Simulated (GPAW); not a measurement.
# Ge (I4_1/amd) in GPAW: settings compared

Aim: see how the results for Ge move with the level of theory and the settings. Levels: PBE, r2SCAN, LDA. Tasks: equation of state, band structure.

All numbers are computed with GPAW 26.7.0; they aren't measurements. Logs are shortened: lines on timing, memory, paths and dates and some standing lists are left out, and cuts for length are marked. The log counts tension as positive stress, the text compression.

**1. Starting point**

Symmetry: I4_1/amd, No. 141, tetragonal system. Conventional cell: a = 5.149 Å, b = 5.149 Å, c = 2.795 Å, α = 90.00°, β = 90.00°, γ = 90.00°. Ge (site symmetry -4m2) has 6 Ge at 2.67 to 2.79 Å as nearest neighbours.

This isn't the form of Ge at room conditions, which is diamond.

**2. Equation of state, PBE**

run.py

```python
from ase.eos import EquationOfState
from ase.io import Trajectory
from ase.spacegroup import crystal
from ase.units import GPa
from gpaw import GPAW

# Ge 4b
atoms = crystal(['Ge'],
                basis=[[0.0, 0.0, 0.5]],
                spacegroup=141, setting=1,  # I4_1/amd
                cellpar=[5.14897944, 5.14897944, 2.79482529, 90.0, 90.0, 90.0],
                primitive_cell=True)

traj = Trajectory('eos.traj', 'w')
volumes, energies = [], []
for x in [0.94, 0.96, 0.98, 1.0, 1.02, 1.04, 1.06]:
    a = atoms.copy()
    a.set_cell(atoms.cell * x**(1 / 3), scale_atoms=True)
    calc = GPAW(mode='lcao',
                h=0.18,
                basis='dz(dzp)',
                xc='PBE',
                kpts={'size': (8, 8, 8), 'gamma': True},
                occupations={'name': 'fermi-dirac', 'width': 0.05},
                convergence={'density': 1e-05, 'energy': 1e-05},
                maxiter=150,
                txt=f'eos-{x:.2f}.txt')
    a.calc = calc
    energies.append(a.get_potential_energy(force_consistent=True))
    volumes.append(a.get_volume())
    calc.write(f'eos-{x:.2f}.gpw')
    traj.write(a)
    print(f'{x:.2f} {volumes[-1]:10.4f} A^3 {energies[-1]:14.6f} eV', flush=True)

v0, e0, B = EquationOfState(volumes, energies, eos='birchmurnaghan').fit()
print(f'V0 = {v0:.4f} A^3, E0 = {e0:.6f} eV, B0 = {B / GPa:.2f} GPa')
```

Potentials or basis: GPAW PAW data sets (gpaw-data 1.2.1), lcao:dz(dzp).

Command:

```console
$ OMP_NUM_THREADS=1 python run.py
```

What it wrote:

```text
__  _  _
 | _ |_)|_||  |
 |__||  | ||/\| - 26.7.0

Input parameters:
  mode=LCAO(),
  basis={'default': 'dz(dzp)'},
  convergence={'density': 1e-05, 'energy': 1e-05},
  h=0.18,
  kpts=MonkhorstPack(size=(8, 8, 8), gamma=True),
  maxiter=150,
  occupations=Occupations(name='fermi-dirac', width=0.05),
  xc=XC(name='PBE')

       Ge    Ge

Atoms  # Å, Bohr magnetons
|   | symbol |        x |         y |        z |    initial magnetic moments |
|---|--------|----------|-----------|----------|-----------------------------|
| 0 |     Ge | 0.000000 |  0.000000 | 1.368886 | ( 0.0000,  0.0000,  0.0000) |
| 1 |     Ge | 2.521934 | -0.000000 | 0.684443 | ( 0.0000,  0.0000,  0.0000) |

Unit cell  # Å
| periodic |         x |         y |         z |  lengths |     angles |
|----------|-----------|-----------|-----------|----------|------------|
|      yes | -2.521934 |  2.521934 |  1.368886 | 3.820230 |  97.376984 |
|      yes |  2.521934 | -2.521934 |  1.368886 | 3.820230 |  97.376984 |
|      yes |  2.521934 |  2.521934 | -1.368886 | 3.820230 | 138.005201 |

Number of symmetries: 8
Symmetry operations  # r_c * U_cc + t_c -> r_c
|   | kind |            matrix            |
|---|------|------------------------------|
| 0 |  σ   |  1, 1, 1,  0, 0,-1,  0,-1, 0 |
| 1 |  E   |  1, 0, 0,  0, 1, 0,  0, 0, 1 |
| 2 |  C2  |  0, 1, 0,  1, 0, 0, -1,-1,-1 |
| 3 |  S4  |  0, 0, 1, -1,-1,-1,  0, 1, 0 |
| 4 |  σ   |  0, 0,-1,  1, 1, 1, -1, 0, 0 |
| 5 |  C2  |  0,-1, 0, -1, 0, 0,  0, 0,-1 |
| 6 |  C2  | -1, 0, 0,  0,-1, 0,  1, 1, 1 |
| 7 |  S4  | -1,-1,-1,  0, 0, 1,  1, 0, 0 |

BZ-sampling:
  Number of BZ points: 512
  Number of IBZ points: 59

  Monkhorst-Pack size: [8, 8, 8]
  Monkhorst-Pack shift: [0.0625, 0.0625, 0.0625]

K-points  # in reciprocal-cell coordinates
|     |                                coordinates |     weight |
|-----|--------------------------------------------|------------|
|   0 | (  0.00000000,   0.00000000,   0.00000000) | 0.00195312 |
|   1 | (  0.12500000,  -0.12500000,   0.00000000) | 0.00781250 |
|   2 | (  0.12500000,  -0.12500000,   0.12500000) | 0.00781250 |
|   3 | (  0.12500000,   0.00000000,   0.00000000) | 0.01562500 |
|   4 | (  0.12500000,   0.12500000,  -0.12500000) | 0.00390625 |
|   5 | (  0.25000000,  -0.25000000,   0.00000000) | 0.00781250 |
|   6 | (  0.25000000,  -0.25000000,   0.12500000) | 0.01562500 |
|   7 | (  0.25000000,  -0.25000000,   0.25000000) | 0.00781250 |
|   8 | (  0.25000000,  -0.12500000,   0.00000000) | 0.03125000 |
|   9 | (  0.25000000,  -0.12500000,   0.12500000) | 0.01562500 |
| ... |                                            |            |
|  58 | (  0.50000000,   0.50000000,   0.50000000) | 0.00195312 |

basis functions: 16
Spin-components: 1 (collinear spins)
Bands:           8
Projectors:      10
Spin-degeneracy: 2
Datatype:        <class 'complex'>

Parallelization:
  kpt:    1
  domain: 1
  band:   1

Density:
  Valence electrons: 8.0
  Components: 1
  Grid points: [20 20 20]
  Charge: 0.0  # |e|

Potential:
  Grid points: [20 20 20]

species:
  Ge:
    name:    Germanium
    Z:       32.0
    valence: 4
    core:    28
    charge:  0.0  # [|e|]
    compensation charges:
      type: gauss
      rc: 0.32  # [Å]
      lmax: 2
    cutoffs:
      filter: 1.77  # [Å]
      core: 3.42  # [Å]
    projectors
    | kind |    occ | energy [eV] | rcut [Å] |
    |------|--------|-------------|----------|
    |   4s |  2.000 |     -11.726 |    1.005 |
    |   4p |  2.000 |      -3.896 |    1.005 |
    |    s |        |      15.485 |    1.005 |
    |    p |        |      23.315 |    1.005 |
    |    d |        |       0.000 |    1.005 |

    LCAO basis set for Ge:
      Name: dz(dzp)
      File: <dir>
      Number of radial functions: 4
      Number of spherical harmonics: 8
        l=0, rc=6.6406 Bohr: 4s-sz confined orbital
        l=1, rc=8.9688 Bohr: 4p-sz confined orbital
        l=0, rc=3.7500 Bohr: 4s-dz split-valence wave
        l=1, rc=5.3281 Bohr: 4p-dz split-valence wave
      Number of RI-basis functions 0

Reference energy: -114195.275705  # eV

eigensolver:
  <gpaw.new.lcao.eigensolver.LCAOEigensolver object>
density mixing:
  MSR1-Mixer
  Pratt-step length: 0.05
  Maximum mixing coefficient: 0.75
  Old densities: 10
  SVD Regularization: 0.005
  Good broyden scale: 1.0
  Trust region scale: 1.0
  Backstep threshold: 4.0
  History deletion threshold: 6.0
  Fourier metric: weight=20.0, sigma=0.015

occupation numbers:
  Fermi-Dirac:
    width: 0.0500  # eV

FastPoissonSolver using
    Stencil: 10*3+1=31 point O(h^6) finite-difference Laplacian
    FFT axes: [np.int64(0), np.int64(1), np.int64(2)]
    FST axes: []

xc functional:
  name: PBE with 2 nearest neighbor stencil
interpolation: tri-quintic # 5. degree polynomial

       Ge    Ge

Atoms  # Å, Bohr magnetons
|   | symbol |        x |         y |        z |    initial magnetic moments |
|---|--------|----------|-----------|----------|-----------------------------|
| 0 |     Ge | 0.000000 |  0.000000 | 1.368886 | ( 0.0000,  0.0000,  0.0000) |
| 1 |     Ge | 2.521934 | -0.000000 | 0.684443 | ( 0.0000,  0.0000,  0.0000) |

Unit cell  # Å
| periodic |         x |         y |         z |  lengths |     angles |
|----------|-----------|-----------|-----------|----------|------------|
|      yes | -2.521934 |  2.521934 |  1.368886 | 3.820230 |  97.376984 |
|      yes |  2.521934 | -2.521934 |  1.368886 | 3.820230 |  97.376984 |
|      yes |  2.521934 |  2.521934 | -1.368886 | 3.820230 | 138.005201 |

Number of symmetries: 8
Symmetry operations  # r_c * U_cc + t_c -> r_c
|   | kind |            matrix            |
|---|------|------------------------------|
| 0 |  σ   |  1, 1, 1,  0, 0,-1,  0,-1, 0 |
| 1 |  E   |  1, 0, 0,  0, 1, 0,  0, 0, 1 |
| 2 |  C2  |  0, 1, 0,  1, 0, 0, -1,-1,-1 |
| 3 |  S4  |  0, 0, 1, -1,-1,-1,  0, 1, 0 |
| 4 |  σ   |  0, 0,-1,  1, 1, 1, -1, 0, 0 |
| 5 |  C2  |  0,-1, 0, -1, 0, 0,  0, 0,-1 |
| 6 |  C2  | -1, 0, 0,  0,-1, 0,  1, 1, 1 |
| 7 |  S4  | -1,-1,-1,  0, 0, 1,  1, 0, 0 |

BZ-sampling:
  Number of BZ points: 512
  Number of IBZ points: 59

  Monkhorst-Pack size: [8, 8, 8]
  Monkhorst-Pack shift: [0.0625, 0.0625, 0.0625]

K-points  # in reciprocal-cell coordinates
|     |                                coordinates |     weight |
|-----|--------------------------------------------|------------|
|   0 | (  0.00000000,   0.00000000,   0.00000000) | 0.00195312 |
|   1 | (  0.12500000,  -0.12500000,   0.00000000) | 0.00781250 |
|   2 | (  0.12500000,  -0.12500000,   0.12500000) | 0.00781250 |
|   3 | (  0.12500000,   0.00000000,   0.00000000) | 0.01562500 |
|   4 | (  0.12500000,   0.12500000,  -0.12500000) | 0.00390625 |
|   5 | (  0.25000000,  -0.25000000,   0.00000000) | 0.00781250 |
|   6 | (  0.25000000,  -0.25000000,   0.12500000) | 0.01562500 |
|   7 | (  0.25000000,  -0.25000000,   0.25000000) | 0.00781250 |
|   8 | (  0.25000000,  -0.12500000,   0.00000000) | 0.03125000 |
|   9 | (  0.25000000,  -0.12500000,   0.12500000) | 0.01562500 |
| ... |                                            |            |
|  58 | (  0.50000000,   0.50000000,   0.50000000) | 0.00195312 |

basis functions: 16
Spin-components: 1 (collinear spins)
Bands:           8
Projectors:      10
Spin-degeneracy: 2
Datatype:        <class 'complex'>

Parallelization:
  kpt:    1
  domain: 1
  band:   1

Density:
  Valence electrons: 8.0
  Components: 1
  Grid points: [20 20 20]
  Charge: 0.0  # |e|

Potential:
  Grid points: [20 20 20]

species:
  Ge:
    name:    Germanium
    Z:       32.0
    valence: 4
    core:    28
    charge:  0.0  # [|e|]
    compensation charges:
      type: gauss
      rc: 0.32  # [Å]
      lmax: 2
    cutoffs:
      filter: 1.77  # [Å]
      core: 3.42  # [Å]
    projectors
    | kind |    occ | energy [eV] | rcut [Å] |
    |------|--------|-------------|----------|
    |   4s |  2.000 |     -11.726 |    1.005 |
    |   4p |  2.000 |      -3.896 |    1.005 |
    |    s |        |      15.485 |    1.005 |
    |    p |        |      23.315 |    1.005 |
    |    d |        |       0.000 |    1.005 |

    LCAO basis set for Ge:
      Name: dz(dzp)
      File: <dir>
      Number of radial functions: 4
      Number of spherical harmonics: 8
        l=0, rc=6.6406 Bohr: 4s-sz confined orbital
        l=1, rc=8.9688 Bohr: 4p-sz confined orbital
        l=0, rc=3.7500 Bohr: 4s-dz split-valence wave
        l=1, rc=5.3281 Bohr: 4p-dz split-valence wave
      Number of RI-basis functions 0

Reference energy: -114195.275705  # eV

eigensolver:
  <gpaw.new.lcao.eigensolver.LCAOEigensolver object>
density mixing:
  MSR1-Mixer
  Pratt-step length: 0.05
  Maximum mixing coefficient: 0.75
  Old densities: 10
  SVD Regularization: 0.005
  Good broyden scale: 1.0
  Trust region scale: 1.0
  Backstep threshold: 4.0
  History deletion threshold: 6.0
  Fourier metric: weight=20.0, sigma=0.015

occupation numbers:
  Fermi-Dirac:
    width: 0.0500  # eV

FastPoissonSolver using
    Stencil: 10*3+1=31 point O(h^6) finite-difference Laplacian
    FFT axes: [np.int64(0), np.int64(1), np.int64(2)]
    FST axes: []

xc functional:
  name: PBE with 2 nearest neighbor stencil
interpolation: tri-quintic # 5. degree polynomial

convergence criteria:
- Maximum integral of absolute [dens]ity change: 1e-05 electrons / valence electron
- Maximum [total energy] change in last 3 cyles: 1e-05 eV / valence electron
- Maximum integral of absolute [eigenst]ate change: 4e-08 eV^2 / valence electron
maximum number of iterations: 150

SCF iterations
|iter     | |      energy | eigst |  dens |
|---------|-|-------------|-------|-------|
|iter:   1| |   -8.101294 |      c|       |
|iter:   2| |   -8.099454 |      c| -1.27 |
|iter:   3| |   -8.084807 |      c| -1.29 |
|iter:   4| |   -8.083837 |      c| -1.85 |
|iter:   5| |   -8.083832 |      c| -2.92 |
|iter:   6| |   -8.083832c|      c| -3.59 |
|iter:   7| |   -8.083832c|      c| -5.15c|

Converged in 7 steps
Energy contributions relative to reference atoms: (reference = -114195.275705)

Energy contributions:
  Kinetic:          30.486825
  Coulomb:         -26.225941
  Zero:              0.030553
  External:          0.000000
  Xc:              -12.372219
  Entropy:          -0.006101
  Spinorbit:         0.000000
  ----------------------------
  Free energy:      -8.086883
  Extrapolated:     -8.083832

dipole moment: (-3.096186, -13.399150, 4.476769)  # |e|*Ang

Fermi level: 8.900
Eigenvalues  # (at kpt = [0.000, 0.000, 0.000])
| band index |      eig [eV] | occ [0-2] |
|------------|---------------|-----------|
|          0 |        -5.063 |     2.000 |
|          1 |         4.957 |     2.000 |
|          2 |         6.295 |     2.000 |
|          3 |         6.295 |     2.000 |
|          4 |        16.925 |     0.000 |
|          5 |        16.925 |     0.000 |
|          6 |        17.738 |     0.000 |
|          7 |        17.747 |     0.000 |

No gap
No difference between direct/indirect transitions
# Writing to eos-0.94.gpw (mode='')
```

It took 3.4 min on 1 thread of Arm Neoverse V1, shared host; peak memory 0.21 GiB.

The run converged, but some of its settings lie outside the range that counts as converged, so its numbers aren't taken as properties of the crystal.

Results:

```
Equilibrium volume                        : 19.76 Å³/atom (rough: see the caveat)
Bulk modulus at fixed shape and positions : 61 GPa (rough)
```

Caveat: the real-space grid adds noise to forces; the minimum lies near or beyond the end of the volumes run; real-space grids are poor in so skewed a cell; the cell was scaled at fixed shape and fractional positions, which overstates the stiffness of a crystal with free parameters, most of all of layers and chains; the basis of atomic orbitals isn't converged, which shifts pressures, moduli and gaps.

**3. Band structure, r2SCAN, spin-orbit coupling, no magnetisation**

run.py

```python
import numpy as np
from ase import Atoms
from ase.dft.bandgap import bandgap
from ase.io import write
from ase.units import GPa
from gpaw import GPAW, PW
from gpaw.spinorbit import soc_eigenstates

atoms = Atoms(['Ge', 'Ge'],
              cell=[[-2.574489719, 2.574489719, 1.3974126432],
                    [2.574489719, -2.574489719, 1.3974126432],
                    [2.574489719, 2.574489719, -1.3974126432]],
              scaled_positions=[[0.5, 0.5, 0.0],
                                [0.25, 0.75, 0.5]],
              pbc=True)

calc = GPAW(mode=PW(600),
            xc='MGGA_X_R2SCAN+MGGA_C_R2SCAN',
            kpts={'size': (8, 8, 8), 'gamma': True},
            occupations={'name': 'fermi-dirac', 'width': 0.05},
            nbands=11,
            convergence={'density': 1e-05, 'energy': 1e-05},
            maxiter=150,
            txt='gpaw.txt')
atoms.calc = calc
energy = atoms.get_potential_energy()
forces = atoms.get_forces()
stress = atoms.get_stress()
calc.write('gs.gpw')
write('result.traj', atoms)
print(f'Energy: {energy:.6f} eV')
print('Forces (eV/A):')
print(forces.round(4))
print('Stress (GPa):', (stress / GPa).round(3))
print('Fermi level:', round(calc.get_fermi_level(), 4), 'eV')
print(f'Gap: {bandgap(calc)[0]:.4f} eV, direct: {bandgap(calc, direct=True)[0]:.4f} eV')

path = atoms.cell.bandpath('GXMGZPNZ1M,XP', npoints=60, eps=1e-4)
bs_calc = calc.fixed_density(kpts=path, symmetry='off', nbands=20,
                             convergence={'bands': 'CBM+6.0', 'eigenstates': 1e-6}, txt='bands.txt')
bs = bs_calc.band_structure()
bs.write('bs.json')
print(f'Gap on the path: {bandgap(bs_calc)[0]:.4f} eV')

soc = soc_eigenstates(bs_calc, theta=90, phi=45, ignore_xc_potential=True)
np.savetxt('soc_bands.dat', soc.eigenvalues(), fmt='%.4f')
mesh = soc_eigenstates('gs.gpw', theta=90, phi=45, ignore_xc_potential=True)
np.savetxt('soc_mesh.dat', mesh.eigenvalues(), fmt='%.4f')
print('Fermi level with spin-orbit coupling:', round(mesh.fermi_level, 4), 'eV')
```

Potentials or basis: GPAW PAW data sets (gpaw-data 1.2.1), pw.

Command:

```console
$ OMP_NUM_THREADS=1 python run.py
```

Run time: 2.4 min. Hardware: 1 thread of Arm Neoverse V1, shared host; peak memory 0.27 GiB.

Results (log left out):

```
Free energy             : -24.2530 eV
Pressure                : 0.2 GPa
Band gap along the path : none (metal or under the smearing width)
```

Stress tensor (GPa, compression positive):
```
-1.65  0.00  0.00
 0.00 -1.65  0.00
 0.00  0.00  3.85
```

Levels at the corners of the path, in eV from the Fermi level:
| point | band 4 | band 5 | band 6 | band 7 | band 8 | band 9 | band 10 | band 11 | band 12 | band 13 |
| --- | --- | --- | --- | --- | --- | --- | --- | --- | --- | --- |
| Γ | -4.10 | -2.58 | -2.58 | -2.42 | -2.42 | 3.78 | 3.78 | 7.85 | 7.85 | 8.17 |
| X | -11.02 | 0.59 | 0.59 | 0.59 | 0.59 | 2.22 | 2.22 | 2.22 | 2.22 | 8.08 |
| M | -9.28 | -6.13 | -6.13 | -6.13 | -6.13 | 6.57 | 6.57 | 6.57 | 6.57 | 11.67 |
| Γ | -4.10 | -2.58 | -2.58 | -2.42 | -2.42 | 3.78 | 3.78 | 7.85 | 7.85 | 8.17 |
| Z | -6.71 | -3.98 | -3.98 | -3.75 | -3.75 | -3.72 | -3.72 | 4.12 | 4.12 | 7.03 |
| P | -7.11 | -4.54 | -4.54 | -4.51 | -4.51 | 4.34 | 4.34 | 4.50 | 4.50 | 5.19 |
| N | -6.62 | -2.63 | -2.63 | -2.16 | -2.16 | -1.44 | -1.44 | 2.83 | 2.83 | 3.84 |
| Z1 | -6.71 | -3.98 | -3.98 | -3.75 | -3.75 | -3.72 | -3.72 | 4.12 | 4.12 | 7.03 |
| M | -9.28 | -6.13 | -6.13 | -6.13 | -6.13 | 6.57 | 6.57 | 6.57 | 6.57 | 11.67 |
| X | -11.02 | 0.59 | 0.59 | 0.59 | 0.59 | 2.22 | 2.22 | 2.22 | 2.22 | 8.08 |
| P | -7.11 | -4.54 | -4.54 | -4.51 | -4.51 | 4.34 | 4.34 | 4.50 | 4.50 | 5.19 |

Caveat: spin-orbit coupling was added after a scalar SCF, so levels and gaps hold it while energy, forces, pressure and moments don't; this program's spin-orbit splittings come out too wide for heavy elements; the PAW data sets were made with another functional, which shifts forces and pressure a little.

(Part 1 of 2 ends here.)
